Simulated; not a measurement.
Crystal: TiCo3.

```
Co Ti
1.0
     3.57100    0.00000    0.00000
     0.00000    3.57100    0.00000
     0.00000    0.00000    3.57100
Co Ti
3 1
Cartesian
  1.7855 1.7855 0.0000
  1.7855 0.0000 1.7855
  0.0000 1.7855 1.7855
  0.0000 0.0000 0.0000
```

Alike in all runs: program unnamed; functional PBE; potentials or basis built-in PAW; cutoff 420 eV (not typed: the program's choice for these potentials); k mesh 8 × 8 × 8; occupations fermi-dirac, width 0.05 eV.

Starts and where they ended:

```tsv
start	free energy over the lowest (meV/atom)	net moment (μB)	site or absolute moments (μB)	gap
collinear spin, random start of up to 0.83 μB	0.0	-2.56	Co -1.04; Ti +0.35	none (metal or under the smearing width)
collinear spin, ferrimagnetic start of up to 2 μB	0.0	2.56	Co +1.04; Ti -0.35	none (metal or under the smearing width)
collinear spin, ferromagnetic start of up to 3.5 μB	0.0	2.56	Co +1.04; Ti -0.35	none (metal or under the smearing width)
no spin polarisation	4.4	-	-	none (metal or under the smearing width)
collinear spin, ferromagnetic start of up to 2 μB	0.0	2.56	Co +1.04; Ti -0.35	none (metal or under the smearing width)
collinear spin, antiferromagnetic start of up to 2 μB	0.0	2.56	Co +1.04; Ti -0.35	none (metal or under the smearing width)
```

Allowing spin polarisation gains 4 meV/atom. A still lower state may exist.

Caveats: the starting moments weren't kept (some runs).

Run times: 6 timed runs behind this (PBE single point; inputs of 4 atoms) needed 1.6 s to 1.9 min of wall time each (median 14 s), on 2 threads of Arm Neoverse V2. Launch command: `dft run input.yaml --threads 2 --pin off --max-ram 5632MiB --backend cpu --events-out ev --progress --plain --runs-dir out`. The hosts were shared, so the times are rough. The program was a development build.
